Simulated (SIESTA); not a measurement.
## BiS in SIESTA: the effect of strain zz

BiS, a slab with vacuum:

```
Bi S
1.0
     2.84711   -2.80452    0.00000
     2.84711    2.80452    0.00000
    -1.65829    0.00000   10.48822
Bi S
2 2
Direct
  0.81083 0.81083 0.65729
  0.18918 0.18918 0.34271
  0.26639 0.26639 0.61440
  0.73361 0.73361 0.38560
```

The cell isn't the ideal one: cell strained along z.

Alike in all runs:

```yaml
Program: SIESTA 5.4.2
Task: band structure
Functional: PBEsol
Potentials_or_basis: PseudoDojo 0.4 standard (PBEsol files)
Basis: DZP (energy shift 0.003 Ry; two zetas on semicore shells)
Grid_cutoff: 500 Ry
Energy_shift: 0.003 Ry
k_mesh: 7 × 7 × 3
Occupations: fermi-dirac, width 0.05 eV
Spin: no spin polarisation
```

```csv
strain zz,largest force (eV/Å)
-0.04,?
-0.02,0.23
0,0.19
0.02,0.23
0.04,0.27
```

What does the run with strain zz -0.04 give?

Largest force 0.38 eV/Å.

Worked out: A parabola through the other rows of the largest force, of slope -4.2 eV/Å per unit of strain zz there, extrapolates to 0.29 eV/Å, against the run's 0.38.

Time and hardware: 5 timed runs behind this (PBEsol band structure; inputs of 4 atoms) took 33 to 36 s of wall time each (median 35 s), on one thread of Arm Neoverse V1. Launch command of the longest: `siesta < BiS.fdf > BiS.out 2>&1`. The hosts were shared, so the times are rough.
